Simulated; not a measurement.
## Na3Ca: what symmetry allows forces and stress to be

```xyz
4
Lattice="0.3388 4.5912 4.5912 4.5912 0.3388 4.5912 4.5912 4.5912 0.3388" Properties=species:S:1:pos:R:3 pbc="T T T"
Na    2.5180    2.5180    2.5180
Na    7.0032    7.0032    7.0032
Na    4.7606    4.7606    4.7606
Ca    0.0000    0.0000    0.0000
```

The calculation used DFT PBE, scalar-relativistic, plane waves, PAW.

Settings: cutoff 420 eV, Γ-centred mesh 9×9×9 on the computed 4-atom cell, Gaussian smearing of 0.10 eV; no spin polarisation.

This distorted cell has space group R-3m, with 12 operations.

**Question.** Without a calculation: in which directions can each atom feel a force?

**Answer.** A force must be left unchanged by every operation that keeps its atom in place, so it lies in the space that those operations leave fixed. Atoms that the group maps onto each other feel forces of one size.
| atom | site symmetry | operations at the site | equivalent to atom | allowed force (Cartesian) |
| --- | --- | --- | --- | --- |
| Na1 | 3m | 6 | 1 | along (0.58, 0.58, 0.58) |
| Na2 | 3m | 6 | 1 | along (0.58, 0.58, 0.58) |
| Na3 | -3m | 12 | 3 | none |
| Ca4 | -3m | 12 | 4 | none |

That leaves 1 independent force component of 12. A relaxation in this cell that keeps the symmetry moves the atoms in these directions alone.

**Question.** And the stress tensor?

**Answer.** It must be invariant under the point group, which leaves 2 independent components: xx = yy, xx = zz, yy = zz, yz = xz, yz = xy, xz = xy.

**Question.** Do the computed values obey this?

**Answer.** Yes. Forces (eV/Å):
```
Na1 -0.094 -0.094 -0.094
Na2  0.094  0.094  0.094
Na3  0.000  0.000  0.000
Ca4  0.000  0.000  0.000
```

Stress (GPa, compression positive, xx yy zz yz xz xy): -0.70 -0.70 -0.70 -0.47 -0.47 -0.47. The program imposes the same operations on density, forces and stress, so this confirms the analysis and is no independent test of the calculation.

The PBE single point behind this (4 atoms in its input) took 14 s of wall time on one thread (processor not recorded). The command was `dft run input.yaml --threads 1 --pin off --max-ram 1331MiB --backend cpu --events-out ev --progress --plain --runs-dir out`. The program was a development build.
